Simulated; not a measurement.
## Field gradients of MgSiH₆O₆ from run to run

Cell of run 1: a COD entry (perhaps calculated rather than measured), atoms as given.

Space group P2_1 (No. 4); a = 5.1131, b = 5.1898, c = 7.3303 Å, β = 90.03°.

| site | Wyckoff | site symmetry | x | y | z |
| --- | --- | --- | --- | --- | --- |
| Mg | 2a | 1 | 0.7590 | 0.5140 | 0.2510 |
| Si | 2a | 1 | 0.2500 | 0.0130 | 0.2500 |
| H5 | 2a | 1 | 0.4570 | 0.8030 | 0.4890 |
| H7 | 2a | 1 | 0.9630 | 0.6990 | 0.9850 |
| H9 | 2a | 1 | 0.3060 | 0.5460 | 0.7740 |
| H11 | 2a | 1 | 0.7750 | 0.9510 | 0.7310 |
| H13 | 2a | 1 | 0.9350 | 0.8520 | 0.4450 |
| H15 | 2a | 1 | 0.4120 | 0.6930 | 0.0530 |
| O17 | 2a | 1 | 0.3630 | 0.9770 | 0.4820 |
| O19 | 2a | 1 | 0.8630 | 0.5500 | 0.9780 |
| O21 | 2a | 1 | 0.9070 | 0.8030 | 0.6930 |
| O23 | 2a | 1 | 0.4500 | 0.6610 | 0.8020 |
| O25 | 2a | 1 | 0.9480 | 0.8390 | 0.3200 |
| O27 | 2a | 1 | 0.3910 | 0.7050 | 0.1800 |

One atom of each set is listed.

Relaxed positions (PBE, cell held):

Mg (0.7523, 0.5083, 0.2510)
Si (0.2523, 0.0081, 0.2493)
H5 (0.4602, 0.7988, 0.4894)
H7 (0.9647, 0.7054, 0.9856)
H9 (0.3008, 0.5439, 0.7738)
H11 (0.7722, 0.9549, 0.7314)
H13 (0.9313, 0.8544, 0.4486)
H15 (0.4082, 0.6902, 0.0495)
O17 (0.3703, 0.9658, 0.4793)
O19 (0.8698, 0.5408, 0.9798)
O21 (0.8885, 0.8119, 0.6892)
O23 (0.4398, 0.6671, 0.8129)
O25 (0.9471, 0.8510, 0.3135)
O27 (0.3995, 0.7053, 0.1854)

All runs are DFT with the program (plane waves and PAW, scalar-relativistic unless spin–orbit coupling is named, Γ-centred meshes, Fermi–Dirac smearing where given) in this cell.

Run 1: PBE, atoms as given; 420 eV, 4×4×3 k-points, smearing 0.02 eV.
Run 2: PBE, atoms relaxed; 420 eV, 4×4×3 k-points, smearing 0.02 eV.
Run 3: r2SCAN, at the relaxed atoms; 500 eV, 4×4×3 k-points, smearing 0.02 eV.

| run | H7 V_zz (η) | H13 V_zz (η) | H15 V_zz (η) | O21 V_zz (η) | O23 V_zz (η) |
| --- | --- | --- | --- | --- | --- |
| 1 | 5.44 (0.08) | 5.57 (0.07) | 4.83 (0.06) | 9.52 (0.99) | 10.48 (0.84) |

The results of the other runs, out of order. V_zz in 10²¹ V/m²; 5 of the 14 sets of like atoms are followed.

| result | H7 V_zz (η) | H13 V_zz (η) | H15 V_zz (η) | O21 V_zz (η) | O23 V_zz (η) |
| --- | --- | --- | --- | --- | --- |
| A | 3.46 (0.10) | 3.01 (0.10) | 2.78 (0.11) | 9.28 (0.92) | 9.58 (0.92) |
| B | 3.55 (0.09) | 3.10 (0.09) | 2.88 (0.10) | 8.91 (0.94) | 9.15 (0.94) |

(1) Which result belongs to which run?

Answers

(1) A is run 3, B is run 2. Taken one at a time, the positions of the atoms (as given or relaxed) move the tensors on these sites by up to 2.49 (largest principal value of the change, on H13), the functional (r2SCAN with its higher cutoff) by 0.46 (O23).

The database entry as given showed forces above 3 eV/Å or a pressure above 30 GPa, though relaxing it moves no atom far. In runs 1, 3 the atoms aren't at the calculated equilibrium (largest force 3.9, 0.43 eV/Å). The cell isn't the equilibrium one in run 1 (calculated pressure 7 GPa, with larger principal stresses), and the entry's cell may itself be off.

Cost: 3 timed runs behind this (inputs of 28 atoms) needed 49 s to 3.5 min of wall time each, on one thread of Intel Xeon Platinum 8375C (Ice Lake). Launch command: `dft run input.yaml --threads 1 --pin off --max-ram 3072MiB --backend cpu --events-out ev --progress --plain --runs-dir out`. The hosts were shared with other jobs. The program was a development build.
